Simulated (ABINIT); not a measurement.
# MgSe (P6_3mc) in ABINIT: reference runs

Aim: a first look at MgSe with PBE, on the cell as given and on a disturbed one.

All numbers are computed with ABINIT 10.8.3 (patched build); they aren't measurements. Logs are shortened: lines on timing, memory, paths and dates and some standing lists are left out, and cuts for length are marked. The log counts tension as positive stress, the text compression.

### Step 1. The structure

It takes space group P6_3mc (No. 186, hexagonal). Conventional cell: a = 4.221 Å, b = 4.221 Å, c = 6.817 Å, α = 90.00°, β = 90.00°, γ = 120.00°. Se (site symmetry 3m) is surrounded by 4 Mg at 2.57 to 2.58 Å. Mg (site symmetry 3m) has 4 Se at 2.57 to 2.58 Å as nearest neighbours.

The cell comes from a database or a generator and needn't be the stable form of this composition.

### Step 2. Single point, PBE

File run.abi:

```
# Pseudopotentials
pp_dirpath "./"
pseudos "Se.GGA_PBE-JTH.xml, Mg.GGA_PBE-JTH.xml"

# Structure
structure "poscar:POSCAR"
natom 4

# Plane-wave basis
ecut 19.0
pawecutdg 38.0

# k points
kptopt 1
ngkpt 7 7 4
nshiftk 1
shiftk 0.0 0.0 0.0

# Exchange and correlation
ixc 11

# Bands and occupations
nband 20
occopt 3
tsmear 0.05 eV

# SCF cycle
nstep 100
tolvrs 1.0e-9

# Output
iomode 3
prtwf 0
prtden 0
prteig 0
prtebands 0
enunit 1
```

File POSCAR:

```
MgSe
1.0
    4.2214672133      0.0000000000      0.0000000000
   -2.1107336067      3.6558978480      0.0000000000
    0.0000000000      0.0000000000      6.8167178300
Se Mg
2 2
Direct
    0.3333333333      0.6666666667      0.3766877600  Se
    0.6666666667      0.3333333333      0.8766877600  Se
    0.3333333333      0.6666666667      0.9983122400  Mg
    0.6666666667      0.3333333333      0.4983122400  Mg
```

Potentials or basis: JTH PAW PBE v2.0.

Command:

```
abinit run.abi > log 2>&1
```

run.abo:

```text
.Version 10.8.3 of ABINIT
 Symmetries : space group P6_3 m c (#186); Bravais hP (primitive hexag.)
================================================================================
 Values of the parameters that define the memory need of the present run
     intxc =       0    ionmov =       0      iscf =      17    lmnmax =       8
     lnmax =       4     mgfft =      54  mpssoang =       2    mqgrid =    3575
     natom =       4  nloc_mem =       2    nspden =       1   nspinor =       1
    nsppol =       1      nsym =      12    n1xccc =       1    ntypat =       2
    occopt =       3   xclevel =       2
       mpw =        2834          nfft =       55296          nkpt =          24
 PAW method is used; the additional fine FFT grid is defined by:
   mgfftf=        72    nfftf =    165888
================================================================================
================================================================================

--------------------------------------------------------------------------------
------------- Echo of variables that govern the present computation ------------
--------------------------------------------------------------------------------
 -outvars: echo values of preprocessed input variables --------
            acell      1.0000000000E+00  1.0000000000E+00  1.0000000000E+00 Bohr
              amu      7.89600000E+01  2.43050000E+01
             ecut      1.90000000E+01 Hartree
           enunit           1
              ixc          11
         kptrlatt        7    0    0      0    7    0      0    0    4
          kptrlen      5.15269191E+01
            natom           4
            nband          20
            ngfft          32      32      54
          ngfftdg          48      48      72
             nkpt          24
            nstep         100
             nsym          12
           ntypat           2
           occopt           3
        pawecutdg      3.80000000E+01 Hartree
         pawxcdev           0
           prtden           0
        prtebands           0
           prteig           0
            prtwf           0
            rprim      7.9774168826E+00  0.0000000000E+00  0.0000000000E+00
                      -3.9887084414E+00  6.9086456770E+00  0.0000000000E+00
                       0.0000000000E+00  0.0000000000E+00  1.2881729776E+01
          spgroup         186
           tolvrs      1.00000000E-09
           tsmear      1.83746611E-03 Hartree
            typat      1  1  2  2
           useylm           1
           xangst     -3.3333686099E-11  2.4372652320E+00  2.5677741699E+00
                       2.1107336066E+00  1.2186326160E+00  5.9761330849E+00
                      -3.3333686099E-11  2.4372652320E+00  6.8052128463E+00
                       2.1107336066E+00  1.2186326160E+00  3.3968539313E+00
            xcart     -6.2991537494E-11  4.6057637847E+00  4.8523899344E+00
                       3.9887084413E+00  2.3028818923E+00  1.1293254823E+01
                      -6.2991537494E-11  4.6057637847E+00  1.2859988508E+01
                       3.9887084413E+00  2.3028818923E+00  6.4191236199E+00
             xred      3.3333333333E-01  6.6666666667E-01  3.7668776000E-01
                       6.6666666667E-01  3.3333333333E-01  8.7668776000E-01
                       3.3333333333E-01  6.6666666667E-01  9.9831224000E-01
                       6.6666666667E-01  3.3333333333E-01  4.9831224000E-01
            znucl       34.00000   12.00000

================================================================================

 chkinp: Checking input parameters for consistency.

================================================================================
== DATASET  1 ==================================================================

--- !DatasetInfo
iteration_state: {dtset: 1, }
dimensions: {natom: 4, nkpt: 24, mband: 20, nsppol: 1, nspinor: 1, nspden: 1, mpw: 2834, }
cutoff_energies: {ecut:  19.0, pawecutdg:  38.0, }
electrons: {nelect:   3.20000000E+01, charge:   0.00000000E+00, occopt:   3.00000000E+00, tsmear:   1.83746611E-03, }
meta: {optdriver: 0, ionmov: 0, optcell: 0, iscf: 17, paral_kgb: 0, }
...

 Exchange-correlation functional for the present dataset will be:
  GGA: Perdew-Burke-Ernzerhof functional - ixc=11
  J.P.Perdew, K.Burke, M.Ernzerhof, PRL 77, 3865 (1996)

 Real(R)+Recip(G) space primitive vectors, cartesian coordinates (Bohr,Bohr^-1):
 R(1)=  7.9774169  0.0000000  0.0000000  G(1)=  0.1253539  0.0723731  0.0000000
 R(2)= -3.9887084  6.9086457  0.0000000  G(2)=  0.0000000  0.1447462  0.0000000
 R(3)=  0.0000000  0.0000000 12.8817298  G(3)=  0.0000000  0.0000000  0.0776293
 Unit cell volume ucvol=  7.0995266E+02 bohr^3
 Angles (23,13,12)=  9.00000000E+01  9.00000000E+01  1.20000000E+02 degrees

 Coarse grid specifications (used for wave-functions):

 getcut: wavevector=  0.0000  0.0000  0.0000  ngfft=  32  32  54
[... 77 lines left out ...]
- [  6.6667E-01,   3.3333E-01,   8.7669E-01, Se]
- [  3.3333E-01,   6.6667E-01,   9.9831E-01, Mg]
- [  6.6667E-01,   3.3333E-01,   4.9831E-01, Mg]
cartesian_forces: # hartree/bohr
- [  4.43012683E-29,  -2.55773492E-29,   3.54878467E-04, ]
- [  1.89862578E-29,  -1.09617211E-29,   3.54878467E-04, ]
- [ -1.16027131E-28,   3.78788362E-28,  -3.54878467E-04, ]
- [  5.27396051E-29,  -3.42249291E-28,  -3.54878467E-04, ]
force_length_stats: {min:   3.54878467E-04, max:   3.54878467E-04, mean:   3.54878467E-04, }
...

 Integrated electronic density in atomic spheres:
 ------------------------------------------------
 Atom  Sphere_radius  Integrated_density
    1        2.21132          4.06467036
    2        2.21132          4.06467036
    3        1.90158          8.21318352
    4        1.90158          8.21318352

================================================================================

 ----iterations are completed or convergence reached----

 Mean square residual over all n,k,spin=   10.216E-09; max=  34.577E-07
 reduced coordinates (array xred) for    4 atoms
       0.333333333333      0.666666666667      0.376687760000
       0.666666666667      0.333333333333      0.876687760000
       0.333333333333      0.666666666667      0.998312240000
       0.666666666667      0.333333333333      0.498312240000
 rms dE/dt=  2.8321E-03; max dE/dt=  6.3501E-03; dE/dt below (all hartree)
    1      -0.000000000000      0.000000000000     -0.002792787788
    2       0.000000000000      0.000000000000     -0.002792787788
    3       0.000000000000     -0.000000000000      0.006350109247
    4      -0.000000000000      0.000000000000      0.006350109247

 cartesian coordinates (angstrom) at end:
    1     -0.00000000003333     2.43726523200000     2.56777416993476
    2      2.11073360663333     1.21863261600000     5.97613308493476
    3     -0.00000000003333     2.43726523200000     6.80521284631524
    4      2.11073360663333     1.21863261600000     3.39685393131524

 cartesian forces (hartree/bohr) at end:
    1      0.00000000000000    -0.00000000000000     0.00035487846718
    2      0.00000000000000    -0.00000000000000     0.00035487846718
    3     -0.00000000000000     0.00000000000000    -0.00035487846718
    4      0.00000000000000    -0.00000000000000    -0.00035487846718
 frms,max,avg= 2.0488918E-04 3.5487847E-04   0.000E+00  0.000E+00 -1.381E-04 h/b

 cartesian forces (eV/Angstrom) at end:
    1      0.00000000000000    -0.00000000000000     0.01824858449750
    2      0.00000000000000    -0.00000000000000     0.01824858449750
    3     -0.00000000000000     0.00000000000000    -0.01824858449750
    4      0.00000000000000    -0.00000000000000    -0.01824858449750
 frms,max,avg= 1.0535825E-02 1.8248584E-02   0.000E+00  0.000E+00 -7.100E-03 e/A
 length scales=  1.000000000000  1.000000000000  1.000000000000 bohr
              =  0.529177210544  0.529177210544  0.529177210544 angstroms
 Fermi (or HOMO) energy (eV) =   1.49372   Average Vxc (eV)=  -8.24024
 Eigenvalues (   eV  ) for nkpt=  24  k points:
 kpt#   1, nband= 20, wtk=  0.00510, kpt=  0.0000  0.0000  0.0000 (reduced coord)
 -74.23790  -74.23787  -40.99325  -40.99208  -40.99037  -40.99037  -40.99035  -40.99035
 -11.50255  -10.92187   -3.08222   -0.33490   -0.33490    0.10262    0.10262    0.16309
   2.82824    4.08865    6.97307    6.97307
 prteigrs : prtvol=0 or 1, do not print more k-points.

--- !EnergyTerms
iteration_state     : {dtset: 1, }
comment             : Components of total free energy in Hartree
kinetic             :  1.38443291863194E+01
hartree             :  3.89798855093697E+01
xc                  : -1.50752681642755E+01
Ewald energy        : -6.39455201962721E+01
psp_core            :  3.85779554104113E+00
local_psp           : -1.12556386469185E+02
PAW spherical_terms : -1.15956793102472E+01
internal            : -1.46490843903250E+02
'-kT*entropy'       : -3.08261856657094E-15
total_energy        : -1.46490843903250E+02
total_energy_eV     : -3.98621893495105E+03
...

--- !EnergyTermsDC
iteration_state     : {dtset: 1, }
comment             : '"Double-counting" decomposition of free energy'
band_energy         : -3.11857638373854E+01
Ewald energy        : -6.39455201962721E+01
psp_core            :  3.85779554104113E+00
xc_dc               : -4.37174526836623E+01
PAW spherical_terms : -1.14999074798990E+01
internal            : -1.46490848656178E+02
'-kT*entropy'       : -3.08261856657094E-15
total_energy_dc     : -1.46490848656178E+02
total_energy_dc_eV  : -3.98621906428480E+03
...

--- !EnergyTermsWithPAWCore
iteration_state     : {dtset: 1, }
comment             : 'Components of total free energy, including PAW core contributions'
Total energy        : -5.26103716226745E+03
Total energy DC     : -5.26103716702038E+03
Total energy (eV)   : -1.43160114276919E+05
Total energy DC (eV): -1.43160114406253E+05
...

 Cartesian components of stress tensor (hartree/bohr^3)
  sigma(1 1)= -3.35762726E-05  sigma(3 2)=  0.00000000E+00
  sigma(2 2)= -3.35762727E-05  sigma(3 1)=  0.00000000E+00
  sigma(3 3)= -3.38667544E-05  sigma(2 1)=  7.38583509E-14

-Cartesian components of stress tensor (GPa)         [Pressure=  9.9070E-01 GPa]
- sigma(1 1)= -9.87848044E-01  sigma(3 2)=  0.00000000E+00
- sigma(2 2)= -9.87848048E-01  sigma(3 1)=  0.00000000E+00
- sigma(3 3)= -9.96394316E-01  sigma(2 1)=  2.17298770E-09

== END DATASET(S) ==============================================================
================================================================================

 -outvars: echo values of variables after computation  --------
            acell      1.0000000000E+00  1.0000000000E+00  1.0000000000E+00 Bohr
           etotal     -1.4649084866E+02
            fcart      4.4301268285E-29 -2.5577349169E-29  3.5487846718E-04
                       1.8986257836E-29 -1.0961721072E-29  3.5487846718E-04
                      -1.1602713122E-28  3.7878836151E-28 -3.5487846718E-04
                       5.2739605101E-29 -3.4224929127E-28 -3.5487846718E-04
            rprim      7.9774168826E+00  0.0000000000E+00  0.0000000000E+00
                      -3.9887084414E+00  6.9086456770E+00  0.0000000000E+00
                       0.0000000000E+00  0.0000000000E+00  1.2881729776E+01
           strten     -3.3576272569E-05 -3.3576272684E-05 -3.3866754446E-05
                       0.0000000000E+00  0.0000000000E+00  7.3858350877E-14
           xangst     -3.3333686099E-11  2.4372652320E+00  2.5677741699E+00
                       2.1107336066E+00  1.2186326160E+00  5.9761330849E+00
                      -3.3333686099E-11  2.4372652320E+00  6.8052128463E+00
                       2.1107336066E+00  1.2186326160E+00  3.3968539313E+00
             xred      3.3333333333E-01  6.6666666667E-01  3.7668776000E-01
                       6.6666666667E-01  3.3333333333E-01  8.7668776000E-01
                       3.3333333333E-01  6.6666666667E-01  9.9831224000E-01
                       6.6666666667E-01  3.3333333333E-01  4.9831224000E-01
 Calculation completed.
```

Run time: 38 s. Hardware: 1 thread of Arm Neoverse V2, shared host; peak memory 0.15 GiB.

Results:

* Free energy: -3986.2191 eV
* Pressure: 1.0 GPa
* Largest force: 0.018 eV/Å
* Band gap on the k mesh: 2.67 eV, direct
* Valence electrons inside the program's atomic spheres: Se 4.06; Mg 8.21

Forces on the atoms (eV/Å):
```
Se   0.000  0.000  0.018
Se   0.000  0.000  0.018
Mg   0.000  0.000 -0.018
Mg   0.000  0.000 -0.018
```

Levels at points of the mesh, in eV from the valence-band top:
```
           k point  band 13  band 14  band 15  band 16  band 17  band 18  band 19  band 20
(0.00, 0.00, 0.00)    -0.50    -0.06    -0.06     0.00     2.67     3.93     6.81     6.81
(0.00, 0.00, 0.50)    -0.29    -0.29    -0.29    -0.29     4.18     4.18     6.99     7.00
```

### Step 3. Single point, PBE

File run.py:

```python
import json, os
import numpy as np
from ase.units import GPa
from ase.calculators.abinit import Abinit, AbinitProfile
from ase.io import read

atoms = read('MgSe.xyz')

profile = AbinitProfile(command='abinit', pp_paths=[os.path.abspath('pseudos')])
params = dict(
    pps='pawxml', xc='PBE',
    ecut=517.0163,
    pawecutdg=1034.0327,
    kptopt=1,
    ngkpt=[7, 7, 4],
    nshiftk=1,
    shiftk=[0.0, 0.0, 0.0],
    ixc=11,
    nband=20,
    occopt=3,
    tsmear=0.05,
    nstep=100,
    tolvrs=1e-09,
    prtwf=0,
    prtden=0,
)

atoms.calc = Abinit(profile=profile, directory='run', **params)
energy = atoms.get_potential_energy()
forces = atoms.get_forces()
stress = atoms.get_stress()
print(f'energy {energy:.6f} eV')
print('forces (eV/A)')
print(np.round(forces, 5))
print('stress (GPa, Voigt, tension positive)', np.round(stress / GPa, 4))
json.dump(dict(energy=energy, forces=forces.tolist(), stress=stress.tolist(), cell=atoms.cell.tolist(), frac=atoms.get_scaled_positions(wrap=False).tolist()), open('results.json', 'w'))
```

File MgSe.xyz:

```xyz
4
Lattice="4.2214672133 0.0000000000 0.0000000000 -2.1107336067 3.6558978480 0.0000000000 0.0000000000 0.0000000000 6.8167178300" Properties=species:S:1:pos:R:3 pbc="T T T"
Se    -0.0000000002      2.4372652321      2.5677741699
Se     2.1107336068      1.2186326159      5.9761330849
Mg    -0.0000000002      2.4372652321      6.8052128463
Mg     2.1107336068      1.2186326159      3.3968539313
```

Potentials or basis: JTH PAW PBE v2.0.

Command:

```
python run.py
```

It took 38 s on 1 thread of Arm Neoverse V2, shared host; peak memory 0.15 GiB.

The run converged. Its results:

```
Free energy                                           : -3986.2191 eV
Pressure                                              : 1.0 GPa
Largest force                                         : 0.018 eV/Å
Band gap on the k mesh                                : 2.67 eV, direct
Valence electrons inside the program's atomic spheres : Se 4.06; Mg 8.21
```

Forces in eV/Å, atoms in the order of the input:
```
Se   0.000  0.000  0.018
Se   0.000  0.000  0.018
Mg   0.000  0.000 -0.018
Mg   0.000  0.000 -0.018
```

Levels at points of the mesh, in eV from the valence-band top:
```csv
k point,band 12,band 13,band 14,band 15,band 16,band 17,band 18,band 19,band 20
"(0.00, 0.00, 0.00)",-0.50,-0.50,-0.06,-0.06,0.00,2.67,3.93,6.81,6.81
"(0.00, 0.00, 0.50)",-2.00,-0.29,-0.29,-0.29,-0.29,4.18,4.18,6.99,7.00
```

As with any semilocal functional, this PBE gap is likely too small.

### Step 4. Single point, PBE (atoms moved at random, drawn with an rms of 0.05 Å)

File run.abi:

```
pp_dirpath "./"
pseudos "Se.GGA_PBE-JTH.xml, Mg.GGA_PBE-JTH.xml"

acell 3*1.0 Angstrom
rprim
     4.2214672133     0.0000000000     0.0000000000
    -2.1107336067     3.6558978480     0.0000000000
     0.0000000000     0.0000000000     6.8167178300
ntypat 2
znucl 34 12
natom 4
typat 1 1 2 2
xred
     0.3268580000     0.6689670000     0.3751950000
     0.6594130000     0.3237580000     0.8712670000
     0.3278060000     0.6631080000     0.9973550000
     0.6715700000     0.3411810000     0.5009380000
chkprim 0
chksymtnons 0
tolsym 1.0e-6

ecut 19.0
pawecutdg 38.0

kptopt 1
ngkpt 7 7 4
nshiftk 1
shiftk 0.0 0.0 0.0

ixc 11

nband 20
occopt 3
tsmear 0.00183747

nstep 100
tolvrs 1.0e-9

iomode 3
prtwf 0
prtden 0
prteig 0
prtebands 0
prtvol 2
```

Command:

```
abinit run.abi > log 2>&1
```

It took 2.7 min on 1 thread of Arm Neoverse V2, shared host; peak memory 0.24 GiB.

It converged, with:

- Free energy: -3986.2047 eV
- Pressure: 1.1 GPa
- Largest force: 0.349 eV/Å
- Band gap on the k mesh: 2.67 eV, direct
- Valence electrons inside the program's atomic spheres: Se 4.05; Mg 8.21, 8.22

Forces on the atoms (eV/Å):
```
Se   0.185  0.089  0.010
Se  -0.027  0.124  0.308
Mg   0.024 -0.097 -0.044
Mg  -0.182 -0.116 -0.274
```

Stress tensor (GPa, compression positive):
```
 0.68  0.33 -0.19
 0.33  0.83 -0.26
-0.19 -0.26  1.70
```

Levels at points of the mesh, in eV from the valence-band top:
```
           k point  band 12  band 13  band 14  band 15  band 16  band 17  band 18  band 19  band 20
(0.00, 0.00, 0.00)    -0.50    -0.45    -0.06    -0.02     0.00     2.67     3.95     6.80     6.86
(0.00, 0.00, 0.50)    -1.98    -0.32    -0.28    -0.26    -0.18     4.17     4.22     6.89     6.97
```
